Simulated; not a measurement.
# YS: energy and pressure over a range of volumes

The task here is to estimate one member of a computed series from the others.

Computed with an electronic-structure code (DFT PBE, scalar-relativistic, unless a step's input says otherwise).

## Starting point

Symmetry: Fm-3m, No. 225, cubic system. The conventional cell has a = 5.487 Å, b = 5.487 Å, c = 5.487 Å, α = 90.00°, β = 90.00°, γ = 90.00°. Y (site symmetry m-3m) is surrounded by 6 S at 2.74 Å. Around S (site symmetry m-3m) lie 6 Y at 2.74 Å.

Structure file:

```cif
data_structure
_symmetry_space_group_name_H-M 'Fm-3m'
_symmetry_Int_Tables_number 225
_cell_length_a 5.4873
_cell_length_b 5.4873
_cell_length_c 5.4873
_cell_angle_alpha 90.000
_cell_angle_beta 90.000
_cell_angle_gamma 90.000
_cell_volume 165.23
loop_
_atom_site_label
_atom_site_type_symbol
_atom_site_symmetry_multiplicity
_atom_site_Wyckoff_symbol
_atom_site_fract_x
_atom_site_fract_y
_atom_site_fract_z
_atom_site_occupancy
Y1 Y 4 b 0.50000 0.00000 0.00000 1
S1 S 4 a 0.00000 0.00000 0.00000 1
```

The file gives the conventional cell by its symmetry; the runs use the cell typed in the input.

The structure is an experimental refinement, used without relaxation.

Atoms are numbered in the order of the input: Y1, S2.

Set-up of the first run:

input.yaml

```yaml
crystal:
  lattice:
    - [0.0, 2.6971384723, 2.6971384723]
    - [2.6971384723, 0.0, 2.6971384723]
    - [2.6971384723, 2.6971384723, 0.0]
  atoms:
    - { symbol: "Y", position: [0.5, 0.5, 0.5] }
    - { symbol: S, position: [0.0, 0.0, 0.0] }
kpoints:
  mp_grid: { grid: [8, 8, 8] }
scf:
  occupations: { method: fermi_dirac, width: 0.01 }
hamiltonian:
  xc: pbe
  pseudopotentials: { kind: all_electron, lapw: { basis_error: 0.00025 } }
output:
  forces: true
  stress: true
  eigenvalues: true
```

Among the steps run: Volume × 0.95, LAPW; Volume × 0.95, PAW; Volume × 0.95, crystal datasets; Volume × 0.975, LAPW; Volume × 0.975, PAW; Volume × 1.025, LAPW; Volume × 1.025, PAW; Volume × 1.05, LAPW; Volume × 1.05, PAW; Volume × 1.05, crystal datasets.

One of the session's tables, all rows but one given; the rest of the session is left out.

It belongs to the step «The equation of state». 

| method | volume (Å³/atom) | pressure (GPa) |
| --- | --- | --- |
| LAPW | 19.620 | 8.32 |
| LAPW | 20.137 | 5.15 |
| LAPW | 20.653 | 2.37 |
| LAPW | 21.169 | -0.07 |
| LAPW | 21.686 | -2.20 |
| PAW | 19.620 | 8.32 |
| PAW | 20.137 | 5.15 |
| PAW | 20.653 | 2.37 |
| PAW | 21.169 | -0.07 |
| PAW | 21.686 | ? |
| crystal datasets | 19.620 | 8.32 |
| crystal datasets | 20.653 | 2.37 |
| crystal datasets | 21.686 | -2.20 |

Estimate the missing values for PAW, 21.686.

**Answer.** pressure (GPa): -2.21. In the column «pressure (GPa)» it is the lowest.

Caveats from the session: Warnings in the runs' records: gradients without spin orbit, crystal datasets made.

Timing: 13 timed runs behind this (inputs of 2 atoms) took 1.1 to 6.6 s of wall time each (median 2.6 s), on one thread (processor not recorded). The program was a development build.
